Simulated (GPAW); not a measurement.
Ge:

```
Ge
1.0
    -2.57449    2.57449    1.39741
     2.57449   -2.57449    1.39741
     2.57449    2.57449   -1.39741
Ge
2
Cartesian
  0.0000 0.0000 1.3974
  2.5745 0.0000 0.6987
```

This isn't the form of Ge at room conditions, which is diamond.

- Program: GPAW 26.7.0
- Task: relaxation of cell and atoms
- Functional: revPBE
- Potentials or basis: the program's PAW data sets (release 1.2.1) made for this functional
- Cutoff: 600 eV
- Basis: pw
- k mesh: 11 × 11 × 11
- Occupations: fermi-dirac, width 0.05 eV
- Spin: no spin polarisation

At the start: pressure 4.3 GPa; volume 18.52 Å³/atom.

Q: Where does the relaxation end?

A: Over 3 steps the energy falls by 14.3 meV/atom and the volume is 19.56 Å³/atom (+5.6 %); space group I4_1/amd (No. 141, to 0.05 Å).

Step by step:
| step | energy change (eV) | largest force (eV/Å) | pressure (GPa) | volume (Å³) |
| --- | --- | --- | --- | --- |
| 1 | 0.0000 | 0.0000 | 4.32 | 37.05 |
| 2 | -0.0097 | 0.0000 | 3.43 | 37.45 |
| 3 | -0.0285 | 0.0000 | 0.19 | 39.11 |

Final structure:
```
Ge
1.0
    -2.62253    2.62253    1.42179
     2.62253   -2.62253    1.42179
     2.62253    2.62253   -1.42179
Ge
2
Direct
  0.50000 0.50000 0.00000
  0.25000 0.75000 0.50000
```

Caveat: the real-space grid changes only in steps as the cell moves.

Cost: the revPBE cell relaxation behind this (2 atoms in its input) took 1.7 min on one thread of Arm Neoverse V1. The host was shared with other jobs, which can slow a run.
